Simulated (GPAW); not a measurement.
# HfS2 (P-3m1) in GPAW: notebook

Aim: see how the results for HfS2 move with the level of theory and the settings. Levels: r2SCAN, optPBE-vdW, SCAN, PBE+U. Tasks: band structure, equation of state.

Everything below comes from runs of GPAW 26.7.0. Logs are shortened: lines on timing, memory, paths and dates and some standing lists are left out, and cuts for length are marked. The log counts tension as positive stress, the text compression.

**The experiment to reproduce.**

“Stress-Tuned Optical Transitions in Layered 1T-MX2 (M=Hf, Zr, Sn; X=S, Se) Crystals”, 2022, pmc:9565717 quotes, for a bulk crystal of HfS2: band gap 1.96 eV (indirect).

“Stress-Tuned Optical Transitions in Layered 1T-MX2 (M= Hf, Zr, Sn; X= S, Se) Crystals”, 2022, arxiv:2210.12074 quotes, for a bulk crystal of HfS2: band gap 1.96 eV (indirect).

The runs below are set against these values where they give the same quantity.

## 1. The crystal as given

Symmetry: P-3m1, No. 164, trigonal system. The conventional cell has a = 3.640 Å, b = 3.640 Å, c = 6.056 Å, α = 90.00°, β = 90.00°, γ = 120.00°. Hf (site symmetry -3m) is surrounded by 6 S at 2.54 Å. Around S (site symmetry 3m) lie 3 Hf at 2.54 Å.

The cell is a database's computed one.

## 2. Band structure, r2SCAN, spin-orbit coupling, no magnetisation

The input, run.py:

```python
import numpy as np
from ase.dft.bandgap import bandgap
from ase.io import read, write
from ase.units import GPa
from gpaw import GPAW, PW
from gpaw.spinorbit import soc_eigenstates

atoms = read('POSCAR')

calc = GPAW(mode=PW(600),
            xc='MGGA_X_R2SCAN+MGGA_C_R2SCAN',
            kpts={'size': (6, 6, 3), 'gamma': True},
            occupations={'name': 'fermi-dirac', 'width': 0.05},
            nbands=24,
            convergence={'density': 1e-05, 'energy': 1e-05},
            maxiter=150,
            txt='gpaw.txt')
atoms.calc = calc
energy = atoms.get_potential_energy()
forces = atoms.get_forces()
stress = atoms.get_stress()
calc.write('gs.gpw')
write('result.traj', atoms)
print(f'Energy: {energy:.6f} eV')
print('Forces (eV/A):')
print(forces.round(4))
print('Stress (GPa):', (stress / GPa).round(3))
print('Fermi level:', round(calc.get_fermi_level(), 4), 'eV')
print(f'Gap: {bandgap(calc)[0]:.4f} eV, direct: {bandgap(calc, direct=True)[0]:.4f} eV')

path = atoms.cell.bandpath('GMKGALHA,LM,KH', npoints=100, eps=1e-4)
bs_calc = calc.fixed_density(kpts=path, symmetry='off', nbands=38,
                             convergence={'bands': 'CBM+6.0', 'eigenstates': 1e-6}, txt='bands.txt')
bs = bs_calc.band_structure()
bs.write('bs.json')
print(f'Gap on the path: {bandgap(bs_calc)[0]:.4f} eV')

soc = soc_eigenstates(bs_calc, theta=54.7, phi=45, ignore_xc_potential=True)
np.savetxt('soc_bands.dat', soc.eigenvalues(), fmt='%.4f')
mesh = soc_eigenstates('gs.gpw', theta=54.7, phi=45, ignore_xc_potential=True)
np.savetxt('soc_mesh.dat', mesh.eigenvalues(), fmt='%.4f')
print('Fermi level with spin-orbit coupling:', round(mesh.fermi_level, 4), 'eV')
```

The input, POSCAR:

```
HfS2
1.0
    3.6396641800      0.0000000000      0.0000000000
   -1.8198320900      3.1520416411      0.0000000000
    0.0000000000      0.0000000000      6.0555624700
Hf S
1 2
Direct
    0.0000000000      0.0000000000      0.0000000000
    0.3333333333      0.6666666667      0.2360479500
    0.6666666667      0.3333333333      0.7639520500
```

Potentials or basis: GPAW PAW data sets (gpaw-data 1.2.1), pw.

Command:

```sh
> OMP_NUM_THREADS=1 python run.py
```

gpaw.txt:

```text
__  _  _
 | _ |_)|_||  |
 |__||  | ||/\| - 26.7.0

Input parameters:
  mode=PW(ecut=600.0),
  convergence={'density': 1e-05, 'energy': 1e-05},
  kpts=MonkhorstPack(size=(6, 6, 3), gamma=True),
  maxiter=150,
  nbands=24,
  occupations=Occupations(name='fermi-dirac', width=0.05),
  xc=XC(name='MGGA_X_R2SCAN+MGGA_C_R2SCAN')

Diagonalizing LCAO Hamiltonian
Converting LCAO to pw mode

            S

        S

       Hf

Atoms  # Å, Bohr magnetons
|   | symbol |         x |        y |        z |    initial magnetic moments |
|---|--------|-----------|----------|----------|-----------------------------|
| 0 |     Hf |  0.000000 | 0.000000 | 0.000000 | ( 0.0000,  0.0000,  0.0000) |
| 1 |      S | -0.000000 | 2.101361 | 1.429403 | ( 0.0000,  0.0000,  0.0000) |
| 2 |      S |  1.819832 | 1.050681 | 4.626159 | ( 0.0000,  0.0000,  0.0000) |

Unit cell  # Å
| periodic |         x |        y |        z |  lengths |     angles |
|----------|-----------|----------|----------|----------|------------|
|      yes |  3.639664 | 0.000000 | 0.000000 | 3.639664 |  90.000000 |
|      yes | -1.819832 | 3.152042 | 0.000000 | 3.639664 |  90.000000 |
|      yes |  0.000000 | 0.000000 | 6.055562 | 6.055562 | 120.000000 |

Number of symmetries: 12
Symmetry operations  # r_c * U_cc + t_c -> r_c
|    | kind |            matrix            |
|----|------|------------------------------|
|  0 |  σ   |  1, 1, 0,  0,-1, 0,  0, 0, 1 |
|  1 |  S6  |  1, 1, 0, -1, 0, 0,  0, 0,-1 |
|  2 |  E   |  1, 0, 0,  0, 1, 0,  0, 0, 1 |
|  3 |  C2  |  1, 0, 0, -1,-1, 0,  0, 0,-1 |
|  4 |  C2  |  0, 1, 0,  1, 0, 0,  0, 0,-1 |
|  5 |  C3  |  0, 1, 0, -1,-1, 0,  0, 0, 1 |
|  6 |  S6  |  0,-1, 0,  1, 1, 0,  0, 0,-1 |
|  7 |  σ   |  0,-1, 0, -1, 0, 0,  0, 0, 1 |
|  8 |  σ   | -1, 0, 0,  1, 1, 0,  0, 0, 1 |
|  9 |  i   | -1, 0, 0,  0,-1, 0,  0, 0,-1 |
| 10 |  C3  | -1,-1, 0,  1, 0, 0,  0, 0, 1 |
| 11 |  C2  | -1,-1, 0,  0, 1, 0,  0, 0,-1 |

BZ-sampling:
  Number of BZ points: 108
  Number of IBZ points: 17

  Monkhorst-Pack size: [6, 6, 3]
  Monkhorst-Pack shift: [0.08333333333333333, 0.08333333333333333, 0.0]

K-points  # in reciprocal-cell coordinates
|     |                                coordinates |     weight |
|-----|--------------------------------------------|------------|
|   0 | (  0.00000000,   0.00000000,   0.00000000) | 0.00925926 |
|   1 | (  0.00000000,   0.00000000,   0.33333333) | 0.01851852 |
|   2 | (  0.16666667,   0.00000000,  -0.33333333) | 0.05555556 |
|   3 | (  0.16666667,   0.00000000,   0.00000000) | 0.05555556 |
|   4 | (  0.16666667,   0.00000000,   0.33333333) | 0.05555556 |
|   5 | (  0.33333333,  -0.16666667,   0.00000000) | 0.05555556 |
|   6 | (  0.33333333,  -0.16666667,   0.33333333) | 0.11111111 |
|   7 | (  0.33333333,   0.00000000,  -0.33333333) | 0.05555556 |
|   8 | (  0.33333333,   0.00000000,   0.00000000) | 0.05555556 |
|   9 | (  0.33333333,   0.00000000,   0.33333333) | 0.05555556 |
| ... |                                            |            |
|  16 | (  0.50000000,   0.50000000,   0.33333333) | 0.05555556 |

Plane wave coefficients: 2331
Cutoff: 600.0 eV

Spin-components: 1 (collinear spins)
Bands:           24
Projectors:      16
Spin-degeneracy: 2
Datatype:        complex128

Parallelization:
  kpt:    1
  domain: 1
  band:   1

Density:
  Valence electrons: 24.0
  Components: 1
  Grid points: [21 21 35]
  Charge: 0.0  # |e|

Potential:
  Grid points: [21 21 35]

species:
  Hf:
    name:    Hafnium
    Z:       72.0
    valence: 12
    core:    60
    charge:  0.0  # [|e|]
    compensation charges:
      type: gauss
      rc: 0.41  # [Å]
      lmax: 2
    cutoffs:
      filter: 2.36  # [Å]
      core: 4.02  # [Å]
    projectors
    | kind |    occ | energy [eV] | rcut [Å] |
    |------|--------|-------------|----------|
    |   5s |  2.000 |     -66.831 |    1.397 |
    |   6s |  2.000 |      -5.097 |    1.397 |
    |   5p |  6.000 |     -35.599 |    1.307 |
    |   6p |  0.000 |      -1.401 |    1.307 |
    |   5d |  2.000 |      -2.699 |    1.334 |
    |    d |        |      24.513 |    1.334 |

    Using partial waves for Hf as LCAO basis

  S:
    name:    Sulfur
    Z:       16.0
    valence: 6
    core:    10
    charge:  0.0  # [|e|]
    compensation charges:
      type: gauss
      rc: 0.24  # [Å]
      lmax: 2
    cutoffs:
      filter: 1.77  # [Å]
      core: 1.66  # [Å]
    projectors
    | kind |    occ | energy [eV] | rcut [Å] |
    |------|--------|-------------|----------|
    |   3s |  2.000 |     -17.254 |    0.974 |
    |   3p |  4.000 |      -7.008 |    0.979 |
    |    s |        |       9.957 |    0.974 |
    |    p |        |      20.203 |    0.979 |
    |    d |        |       0.000 |    0.900 |

    Using partial waves for S as LCAO basis

Reference energy: -431601.355070  # eV

eigensolver:
  PPCG
  Converge bands: occupied
  niter=2

density mixing:
  MSR1-Mixer
  Pratt-step length: 0.05
  Maximum mixing coefficient: 0.75
  Old densities: 10
  SVD Regularization: 0.005
  Good broyden scale: 1.0
  Trust region scale: 1.0
  Backstep threshold: 4.0
  History deletion threshold: 6.0
  Fourier metric: weight=20.0, sigma=0.015

occupation numbers:
  Fermi-Dirac:
    width: 0.0500  # eV

poisson solver:
  ecut: 4800.0  # eV

xc functional:
  name: MGGA_X_R2SCAN+MGGA_C_R2SCAN with 2 nearest neighbor stencil

convergence criteria:
- Maximum integral of absolute [dens]ity change: 1e-05 electrons / valence electron
- Maximum [total energy] change in last 3 cyles: 1e-05 eV / valence electron
- Maximum integral of absolute [eigenst]ate change: 4e-08 eV^2 / valence electron
maximum number of iterations: 150

SCF iterations
|iter     | |      energy | eigst |  dens |
|---------|-|-------------|-------|-------|
|iter:   1| |  -46.884526 | -0.04 |       |
|iter:   2| |  -41.849823 | -1.45 | -1.04 |
|iter:   3| |  -42.546314 | -0.68 | -1.05 |
|iter:   4| |  -41.554911 | -1.08 | -1.08 |
|iter:   5| |  -41.493677 | -2.37 | -1.54 |
|iter:   6| |  -41.496663 | -3.06 | -1.84 |
|iter:   7| |  -41.496731 | -4.30 | -2.62 |
|iter:   8| |  -41.496704c| -5.44 | -3.17 |
|iter:   9| |  -41.496705c| -7.06 | -4.08 |
|iter:  10| |  -41.496705c| -7.90c| -4.45 |
|iter:  11| |  -41.496705c| -8.58c| -5.32c|

Converged in 11 steps
Energy contributions relative to reference atoms: (reference = -431601.355070)

Energy contributions:
  Kinetic:          23.314032
  Coulomb:         -25.036674
  Zero:             -0.539090
  External:          0.000000
  Xc:              -39.234973
  Entropy:          -0.000000
  Spinorbit:         0.000000
  ----------------------------
  Free energy:     -41.496705
  Extrapolated:    -41.496705

dipole moment: (-6.597113, -11.426536, -21.952153)  # |e|*Ang

Fermi level: 5.331
Eigenvalues  # (at kpt = [0.000, 0.000, 0.000])
| band index |      eig [eV] | occ [0-2] |
|------------|---------------|-----------|
|          0 |       -59.157 |     2.000 |
|        ... |               |           |
|          4 |        -8.975 |     2.000 |
|          5 |        -7.288 |     2.000 |
|          6 |        -0.047 |     2.000 |
|          7 |         1.696 |     2.000 |
|          8 |         1.696 |     2.000 |
|          9 |         4.502 |     2.000 |
[... 8 lines left out ...]
|         18 |        11.071 |     0.000 |
|         19 |        14.747 |     0.000 |
|        ... |               |           |
|         23 |        19.492 |     0.000 |

Gap: 1.604 eV
Transition (v -> c):
  (s=0, k=3, n=11, [0.17, 0.00, 0.00]) -> (s=0, k=16, n=12, [0.50, 0.50, 0.33])
Direct/indirect transitions are different
Direct gap: 2.319 eV
Transition at: (s=0, k=3, n=11, [0.17, 0.00, 0.00])

Forces  # eV/Ang
|        x |        y |        z |
|----------|----------|----------|
| -0.00000 | -0.00000 |  0.00000 |  # Hf   0
|  0.00000 |  0.00000 |  0.09022 |  # S    1
| -0.00000 | -0.00000 | -0.09022 |  # S    2

Stress tensor  # eV/Ang^3
|         x |         y |         z |
|-----------|-----------|-----------|
| -0.005726 |  0.000000 |  0.000000 |
|  0.000000 | -0.005726 | -0.000000 |
|  0.000000 | -0.000000 | -0.004828 |

# Writing to gs.gpw (mode='')
```

Wall time 3.1 min (1 thread of Intel Xeon Platinum 8488C (Sapphire Rapids), shared host); peak memory 0.56 GiB.

What came out:

| Property | Result |
| --- | --- |
| Free energy | -41.4967 eV |
| Pressure | 0.9 GPa |
| Largest force | 0.090 eV/Å |
| Band gap on the k mesh | 1.52 eV, indirect (least direct gap 2.25 eV) |
| Band gap along the path | 1.47 eV, indirect (least direct gap 2.25 eV) |

Forces in eV/Å, atoms in the order of the input:
```
Hf   0.000  0.000  0.000
S    0.000  0.000  0.090
S    0.000  0.000 -0.090
```

Levels at the corners of the path, in eV from the valence-band top:
```csv
point,band 22,band 23,band 24,band 25,band 26,band 27
Γ,-0.04,0.00,0.00,2.25,2.25,2.30
M,-1.83,-1.28,-1.28,1.62,1.62,4.24
K,-2.08,-1.66,-1.66,2.93,2.93,3.93
Γ,-0.04,0.00,0.00,2.25,2.25,2.30
A,-0.25,-0.09,-0.09,2.24,2.24,2.27
L,-1.20,-0.88,-0.88,1.47,1.47,4.25
H,-1.85,-1.84,-1.84,3.08,3.08,3.67
A,-0.25,-0.09,-0.09,2.24,2.24,2.27
L,-1.20,-0.88,-0.88,1.47,1.47,4.25
M,-1.83,-1.28,-1.28,1.62,1.62,4.24
K,-2.08,-1.66,-1.66,2.93,2.93,3.93
H,-1.85,-1.84,-1.84,3.08,3.08,3.67
```

Caveat: spin-orbit coupling was added after a scalar SCF, so levels and gaps hold it while energy, forces, pressure and moments don't; this program's spin-orbit splittings come out too wide for heavy elements; the PAW data sets were made with another functional, which shifts forces and pressure a little.

(Continued in part 2 of 4.)
